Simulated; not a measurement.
# NbN (P-6m2): one cell, many starting occupations (series 2), part 2 of 2

Task: map the metastable states of NbN (P-6m2) by varying the start. Cell and atoms stay fixed.

DFT LDA without U, plane waves, PAW. Earlier steps stand in the parts before.

### 5 Random orbitals: fully mixed, one electron fewer

File input.yaml:

```yaml
crystal:
  lattice:
    - [2.93999649, 0.0, 0.0]
    - [-1.46999825, 2.54611165, 0.0]
    - [0.0, 0.0, 2.7899986]
  atoms:
    - { symbol: Nb, position: [0.0, 0.0, 0.5], spin: 1.0 }
    - { symbol: "N", position: [0.6666666667, 0.3333333333, 0.0] }
basis:
  ecutwfc: 420
  ecutrho_ratio: 4
kpoints:
  mp_grid: { grid: [7, 7, 7] }
hamiltonian:
  xc: lda
  hubbard:
    sites:
      - { site: 0, l: d, u_eff: 0.0, starting_ns: [{ spin: up, occupation_matrix: s0up }, { spin: down, occupation_matrix: s0down }] }
    occupation_matrices:
      s0up:
        matrix:
          - [0.02152, -0.03577, -0.00875, 0.00837, -0.00419]
          - [-0.03577, 0.8606, 0.20568, -0.19674, 0.09837]
          - [-0.00875, 0.20568, 0.07033, -0.04814, 0.02407]
          - [0.00837, -0.19674, -0.04814, 0.06604, -0.02302]
          - [-0.00419, 0.09837, 0.02407, -0.02302, 0.03151]
      s0down:
        matrix:
          - [0.02, 0.0, 0.0, 0.0, 0.0]
          - [0.0, 0.02, 0.0, 0.0, 0.0]
          - [0.0, 0.0, 0.02, 0.0, 0.0]
          - [0.0, 0.0, 0.0, 0.02, 0.0]
          - [0.0, 0.0, 0.0, 0.0, 0.02]
    ns_hold: { iters: 12 }
scf:
  occupations: { method: gaussian, width: 0.05 }
  lower_state_search: "off"
  max_iter: 150
output:
  forces: true
  stress: true
  eigenvalues: true
  populations: true
  hubbard: { sites: [{ site: 0, l: d }] }
magnetization:
  spin_polarized: true
```

The typed matrices are held for 12 cycles.

Launch:

```sh
dft run input.yaml --threads 2 --pin off --max-ram 3072MiB --backend cpu --events-out ev --progress --plain --runs-dir out
```

Standard output (excerpt; [...] marks lines left out):

```text
Warning: crystal.symmetry: narrowed to the stabiliser of the occupation matrices — unitary ops 12 → 1; lowered by the specified shell (site 0, l: d); largest admitted image defect 4.4e-16, smallest excluded 3.9e-1 — at a splitting's scale: the group the occupation matrices' own texture admits
Warning: RAYON_NUM_THREADS=2 ignored (pool sized by the plan → 2); use --threads N
Nb: projections on atomic orbitals take those of the free atom [Ar 3d10] 4s2 4p6 4d4 5s1, of charge +0.00 (hamiltonian.pseudopotentials.projection_atoms); the dataset's partial waves leave at most 4.9e-6 of an orbital's norm unspanned inside its sphere
N: projections on atomic orbitals take those of the free atom [He] 2s2 2p3, of charge +0.00 (hamiltonian.pseudopotentials.projection_atoms); the dataset's partial waves leave at most 9.3e-9 of an orbital's norm unspanned inside its sphere
[...]
Pseudopotentials: kind: paw
Pseudopotential: Nb, paw, valence charge 13, recommended cutoff 420 eV (normal), Nb.paw
Pseudopotential: N, paw, valence charge 5, recommended cutoff 420 eV (normal), N.paw
Functional definition: SPW92
[...]
Crystal: 2 atoms, lattice volume = 20.885 Å³
Basis set: ecut = 420 eV, 405 PW (Γ)
Bands: 14, of which v1, the nominal top of the filled ones, is band 9 counted from 1 (8 counted from 0)
[...]
WARN: the starting moments were not kept: the SCF closed with an absolute magnetisation of 7.8e-7 μB, where they sum to 1 μB in size (1 site). That is at most 0.1 of that sum. Measured as dr2_m measures the in/out step, that magnetisation stands 1.7e-13 eV from none, at or under the [...]
WARN: hamiltonian.hubbard: on 2 of 2 specified blocks the occupation matrix of this SCF's result fails the test of the specified filling. At site 0 ↑ (sites count from 0 in the list of atoms of the cell that this SCF solves) the least filled combination of the orbitals specified full has [...]
  atom   2  N     -0.00000353    -0.00000302     0.00000293
[...]
--- Stress (GPa, compression-positive) ---
       -2.926149      -0.000020      -0.000001
       -0.000020      -2.926109       0.000000
       -0.000001       0.000000      13.653621
  P = ⅓ Tr σ = 2.6005 GPa (26.005 kbar)
--- Band table (eV; the first three rows and the last of 344) ---
  k-point 0 ↑: bands = ["-35.6978", "-11.3686", "-11.2504", "-11.2504", "2.8915", "14.9966", "14.9966", "15.6060", "17.3616", "23.0140", "23.0140", "23.1194", "23.2811", "23.2811"]
[...]
Occupation matrices written to <dir>
--- Löwdin populations: 2 sites ---
  site symbol       q [e]    m [muB]
     0     Nb     12.3651     0.0000
     1      N      5.5619    -0.0000
  spilling = 0.004058 (of n_electrons = 18.000000)
--- Occupation matrices: 1 shell (run DFT+U table (all-electron-ortho-atomic); ε = 2.00e-2, provisional) ---
  Nb0 d_4D: site group D3h (-6m2)
  Nb0 d_4D up     Tr n = 1.9853  λ = 0.304 0.304 0.436 0.436 0.507  [2× xz 0.50 E''(1.00) | 2× x2-y2 0.50 E'(1.00) | z2 1.00 A1'(1.00)]
  Nb0 d_4D dn     Tr n = 1.9853  λ = 0.304 0.304 0.436 0.436 0.507  [2× xz 0.50 E''(1.00) | 2× x2-y2 0.50 E'(1.00) | z2 1.00 A1'(1.00)]
  specified occupation → Nb0 d_4D up: matrix, ‖Δ‖_F = 1.0446, Tr Δ = -0.9353, displaced = 1.1267, d_λ = 0.8490; orbital distance = 1.4131
  specified occupation → Nb0 d_4D dn: matrix, ‖Δ‖_F = 0.8622, Tr Δ = -1.8853, displaced = 0.9427, d_λ = 0.8622; orbital distance = 0.0000
  Tr n, λ and their labels are of the run-group-symmetrised matrices; stabiliser: 24 of 24 elements of G0×{1,Θ} (closed), max defect 5.5e-7 at τ = 4.2e-3
```

Run time: 24 s. Hardware: 2 threads of Arm Neoverse V2, shared host; peak memory 0.41 GiB.

Result: no gap, pressure 2.6 GPa, no moment over 0.05 μB in any sphere, largest force component 0.00 eV/Å, 1 symmetry operation imposed. The program reports that the typed filling wasn't kept.

How the shells are filled (orbitals counted by the eigenvalues of the occupation matrices):

```tsv
shell	channel	electrons	over 0.8	0.2 to 0.8	under 0.2
Nb 4d (atom 1)	up	1.99	0	5	0
Nb 4d (atom 1)	down	1.99	0	5	0
```

### 6 Random orbitals: drawn by pairs, second filling

File input.yaml:

```yaml
crystal:
  lattice:
    - [2.93999649, 0.0, 0.0]
    - [-1.46999825, 2.54611165, 0.0]
    - [0.0, 0.0, 2.7899986]
  atoms:
    - { symbol: Nb, position: [0.0, 0.0, 0.5], spin: 0.3 }
    - { symbol: "N", position: [0.6666666667, 0.3333333333, 0.0] }
basis:
  ecutwfc: 420
  ecutrho_ratio: 4
kpoints:
  mp_grid: { grid: [7, 7, 7] }
hamiltonian:
  xc: lda
  hubbard:
    sites:
      - { site: 0, l: d, u_eff: 0.0, starting_ns: [{ spin: up, occupation_matrix: s0up }, { spin: down, occupation_matrix: s0down }] }
    occupation_matrices:
      s0up:
        matrix:
          - [0.02, 0.0, 0.0, 0.0, 0.0]
          - [0.0, 0.25587, 0.0, -0.41042, 0.0]
          - [0.0, 0.0, 0.02, 0.0, 0.0]
          - [0.0, -0.41042, 0.0, 0.73413, 0.0]
          - [0.0, 0.0, 0.0, 0.0, 0.02]
      s0down:
        matrix:
          - [0.02, 0.0, 0.0, 0.0, 0.0]
          - [0.0, 0.495, 0.0, 0.0, 0.475]
          - [0.0, 0.0, 0.02, 0.0, 0.0]
          - [0.0, 0.0, 0.0, 0.02, 0.0]
          - [0.0, 0.475, 0.0, 0.0, 0.495]
    ns_hold: { iters: 12 }
scf:
  occupations: { method: gaussian, width: 0.05 }
  lower_state_search: "off"
  max_iter: 150
output:
  forces: true
  stress: true
  eigenvalues: true
  populations: true
  hubbard: { sites: [{ site: 0, l: d }] }
magnetization:
  spin_polarized: true
```

The typed matrices are held for 12 cycles.

Launch:

```sh
dft run input.yaml --threads 2 --pin off --max-ram 3072MiB --backend cpu --events-out ev --progress --plain --runs-dir out
```

Standard output (excerpt; [...] marks lines left out):

```text
Warning: crystal.symmetry: narrowed to the stabiliser of the occupation matrices — unitary ops 12 → 1; lowered by the specified shell (site 0, l: d); largest admitted image defect 2.2e-16, smallest excluded 5.4e-1 — at a splitting's scale: the group the occupation matrices' own texture admits
Warning: RAYON_NUM_THREADS=2 ignored (pool sized by the plan → 2); use --threads N
Nb: projections on atomic orbitals take those of the free atom [Ar 3d10] 4s2 4p6 4d4 5s1, of charge +0.00 (hamiltonian.pseudopotentials.projection_atoms); the dataset's partial waves leave at most 4.9e-6 of an orbital's norm unspanned inside its sphere
N: projections on atomic orbitals take those of the free atom [He] 2s2 2p3, of charge +0.00 (hamiltonian.pseudopotentials.projection_atoms); the dataset's partial waves leave at most 9.3e-9 of an orbital's norm unspanned inside its sphere
[...]
[... 4 set-up lines as earlier in the session ...]
[...]
Crystal: 2 atoms, lattice volume = 20.885 Å³
Basis set: ecut = 420 eV, 405 PW (Γ)
Bands: 14, of which v1, the nominal top of the filled ones, is band 9 counted from 1 (8 counted from 0)
[...]
WARN: the starting moments were not kept: the SCF closed with an absolute magnetisation of 1.7e-6 μB, where they sum to 0.3 μB in size (1 site). That is at most 0.1 of that sum. Measured as dr2_m measures the in/out step, that magnetisation stands 1.0e-12 eV from none, at or under the [...]
WARN: hamiltonian.hubbard: on 2 of 2 specified blocks the occupation matrix of this SCF's result fails the test of the specified filling. At site 0 ↑ (sites count from 0 in the list of atoms of the cell that this SCF solves) the least filled combination of the orbitals specified full has [...]
  atom   2  N     -0.00000016     0.00000201     0.00000074
[...]
--- Stress (GPa, compression-positive) ---
       -2.926111       0.000001      -0.000000
        0.000001      -2.926124       0.000000
       -0.000000       0.000000      13.653632
  P = ⅓ Tr σ = 2.6005 GPa (26.005 kbar)
--- Band table (eV; the first three rows and the last of 344) ---
  k-point 0 ↑: bands = ["-35.6978", "-11.3686", "-11.2504", "-11.2504", "2.8915", "14.9966", "14.9966", "15.6060", "17.3616", "23.0140", "23.0140", "23.1194", "23.2811", "23.2811"]
[...]
Occupation matrices written to <dir>
--- Löwdin populations: 2 sites ---
  site symbol       q [e]    m [muB]
     0     Nb     12.3651    -0.0000
     1      N      5.5619     0.0000
  spilling = 0.004058 (of n_electrons = 18.000000)
--- Occupation matrices: 1 shell (run DFT+U table (all-electron-ortho-atomic); ε = 2.00e-2, provisional) ---
  Nb0 d_4D: site group D3h (-6m2)
  Nb0 d_4D up     Tr n = 1.9853  λ = 0.304 0.304 0.436 0.436 0.507  [2× xz 0.50 E''(1.00) | 2× x2-y2 0.50 E'(1.00) | z2 1.00 A1'(1.00)]
  Nb0 d_4D dn     Tr n = 1.9853  λ = 0.304 0.304 0.436 0.436 0.507  [2× xz 0.50 E''(1.00) | 2× x2-y2 0.50 E'(1.00) | z2 1.00 A1'(1.00)]
  specified occupation → Nb0 d_4D up: matrix, ‖Δ‖_F = 0.9584, Tr Δ = -0.9353, displaced = 1.0385, d_λ = 0.8490; orbital distance = 1.4142
  specified occupation → Nb0 d_4D dn: matrix, ‖Δ‖_F = 0.9908, Tr Δ = -0.9353, displaced = 1.0726, d_λ = 0.8490; orbital distance = 1.4142
  Tr n, λ and their labels are of the run-group-symmetrised matrices; stabiliser: 24 of 24 elements of G0×{1,Θ} (closed), max defect 5.5e-7 at τ = 4.2e-3
```

Wall time 23 s (2 threads of Arm Neoverse V2, shared host); peak memory 0.41 GiB.

It ends with no gap, pressure 2.6 GPa, no moment over 0.05 μB in any sphere, largest force component 0.00 eV/Å, 1 symmetry operation imposed. The program reports that the typed filling wasn't kept.

How the shells are filled (orbitals counted by the eigenvalues of the occupation matrices):

```tsv
shell	channel	electrons	over 0.8	0.2 to 0.8	under 0.2
Nb 4d (atom 1)	up	1.99	0	5	0
Nb 4d (atom 1)	down	1.99	0	5	0
```

### 7 Results

This closing draws on all 2 parts.

Energies count from the lowest free state and have the smearing extrapolated to zero.

| start | energy (meV/atom) | gap (eV) | pressure (GPa) | largest moment (μB) | SCF cycles | time |
| --- | --- | --- | --- | --- | --- | --- |
| from atoms, default search (earlier series) | 0.0 | metal | 2.6 | 0.00 | 10 | 1.6 s |
| random orbitals: single harmonics, second filling | 0.0 | metal | 2.6 | 0.00 | 27 | 7.5 s |
| random orbitals: drawn by pairs, second filling | 0.0 | metal | 2.6 | 0.00 | 30 | 23 s |
| random orbitals: fully mixed, one electron fewer | 0.0 | metal | 2.6 | 0.00 | 32 | 24 s |
| random orbitals: fully mixed, first filling | 0.0 | metal | 2.6 | 0.00 | 31 | 23 s |
| random orbitals: single harmonics, first filling | 0.0 | metal | 2.6 | 0.00 | 28 | 8.1 s |

The 6 free runs end within about 1 meV/atom of each other. The run with the program's default settings reaches the lowest one found. The lowest state found need not be the ground state, and the geometry wasn't relaxed for any of them.
